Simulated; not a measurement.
# TiMo: biaxial strain in the a-b plane

One table from this session's results is given with a row withheld; the runs are named, their logs left out.

Program: an electronic-structure code. Level of theory: DFT PBE, scalar-relativistic, plane waves, PAW. These are calculated values, not measurements.

1 further run of the same task is left out (set aside as unsound or not needed).

**The structure to begin with**

The structure is orthorhombic, space group Cmmm (No. 65). The conventional cell has a = 3.184 Å, b = 4.663 Å, c = 4.299 Å, α = 90.00°, β = 90.00°, γ = 90.00°. Around Ti (site symmetry mmm) lie 4 Mo at 2.67 Å and 4 Ti at 2.82 Å. Around Mo (site symmetry mmm) lie 4 Ti at 2.67 Å and 4 Mo at 2.82 Å.

As a file:

```
Ti Mo
1.0
     3.18408    0.00000    0.00000
     0.00000    4.66307    0.00000
     0.00000    0.00000    4.29901
Ti Mo
2 2
Cartesian
  1.5920 0.0000 2.1495
  0.0000 2.3315 2.1495
  0.0000 0.0000 0.0000
  1.5920 2.3315 0.0000
```

It goes back to an entry of the Materials Project, which need not be the stable form.

The unstrained cell comes from an earlier run at this level (4 atoms, E(σ→0) -14911.6882 eV, gap none (metal)).

The first run:

input.yaml reads:

```yaml
crystal:
  lattice:
    - [3.1363199032, 0.0, 0.0]
    - [0.0, 4.5931191801, 0.0]
    - [0.0, 0.0, 4.337700224]
  atoms:
    - { symbol: Ti, position: [0.5, 0.0, 0.5] }
    - { symbol: Ti, position: [0.0, 0.5, 0.5] }
    - { symbol: Mo, position: [0.0, 0.0, 0.0] }
    - { symbol: Mo, position: [0.5, 0.5, 0.0] }
basis:
  ecutwfc: 420
kpoints:
  mp_grid: { grid: [14, 10, 10] }
hamiltonian:
  xc: pbe
scf:
  occupations: { method: gaussian, width: 0.1 }
output:
  forces: true
  stress: true
  eigenvalues: true
relax:
  adjacent_minimum: "off"
  f_tol: 0.008
  max_steps: 40
  cell: { stress_tol: 0.015, fix: [a, b, gamma] }
```

Steps of the session up to this table: The cell strained by -1.5 %; At +1.5 %; Strain -3.0 %; The cell strained by +3.0 %; At -4.5 %; Strain +4.5 %.

One of the session's tables, all rows but one given; the rest of the session is left out.

Lengths are those of the vectors of the cell that was run; stresses in GPa:

```
strain (%)  ΔE (meV/atom)  a (Å)  b (Å)  c (Å)
      -4.5           44.9  3.041  4.453  4.564
      -3.0              ?      ?      ?      ?
      -1.5            5.3  3.136  4.593  4.378
      +0.0            0.0  3.184  4.663  4.299
      +1.5            5.0  3.232  4.733  4.230
      +3.0           19.1  3.280  4.803  4.161
      +4.5           40.3  3.327  4.873  4.089
```

Estimate the missing values for strain (%) = -3.0.

Worked estimate for «ΔE (meV/atom)». A straight line through the neighbours (-4.5, 44.9) and (-1.5, 5.3) gives 44.9 + (5.3 − 44.9) × (-3.0 + 4.5) / (-1.5 + 4.5) = 25.1; a parabola fitted to 3 rows on both sides gives 20.3.

The run gave: ΔE (meV/atom): 20.3; a (Å): 3.089; b (Å): 4.523; c (Å): 4.470. In «ΔE (meV/atom)» the line misses by +4.8 and the parabola by 0.0.

ΔE is over the unstrained cell. Stress in GPa, positive in compression, on the Cartesian axes of the input. 

Wall-clock times: PBE single point (4 atoms), 19 s; PBE cell relaxation (7 runs, 2 to 4 atoms), 58 to 88 s each. They ran on one thread of Arm Neoverse V2 (where recorded). Each time covers all that its run computed. Some hosts were shared, so the times are rough. The program was a development build.
